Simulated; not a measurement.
The system is BaTiO3.

```
Ba Ti O
1.0
     3.70452   -0.01641    0.18507
    -0.01641    4.18451    0.02529
     0.18591    0.02540    3.89174
Ba Ti O
1 1 3
Direct
  0.00791 0.88261 0.95959
  0.50575 0.42212 0.59783
  0.45838 0.78893 0.98165
  0.55780 0.89570 0.46569
  0.97016 0.51063 0.49524
```

Base run:

- Program: an electronic-structure code
- Functional: PBE
- Potentials or basis: built-in PAW
- Cutoff: 350 eV
- Density cutoff: 1400 eV
- k mesh: 7 × 7 × 7
- Occupations: fermi-dirac, width 0.05 eV
- Spin: no spin polarisation

Its results: band gap on the k mesh none (metal or under the smearing width); pressure 58.0 GPa; largest force 11.312 eV/Å.

**Question.** The run is repeated on the same cell with these changes: functional from PBE to PBEsol; cutoff from 350 eV to 420 eV (not typed: the program's choice for these potentials); hubbard terms from none to Ti d U = 1 eV; hubbard projectors from none to ortho-atomic (the default). What comes out?

**Answer.** Band gap on the k mesh none (metal or under the smearing width); pressure 51.1 GPa; largest force 11.055 eV/Å.

Several settings changed at once, so the effect can't be laid on one alone.

Caveats: the pressure on the cell as given is tens of GPa; forces of over 1 eV/Å show positions far from the minimum, so gaps and moduli don't describe the material at rest; the pressure holds a Pulay correction of +6.2 GPa for the finite cutoff (some runs); semilocal functionals often make such compounds metallic where correlation or magnetic order opens a gap, which also shifts bond lengths (some runs); the cutoff lies under the one recommended for these potentials (some runs); spin-orbit coupling is left out, which moves the levels of the heavy elements (some runs); U without spin polarisation on a metal has little footing (some runs).

Wall times with 5 atoms in the input: PBE single point, 13 s; PBEsol+U band structure, 43 s. They ran on 2 threads of Arm Neoverse V1. Launch command: `dft run input.yaml --threads 2 --pin off --max-ram 5632MiB --backend cpu --events-out ev --progress --plain --runs-dir out`. This isn't a like-for-like benchmark. The hosts were shared, so the times are rough. The program was a development build.
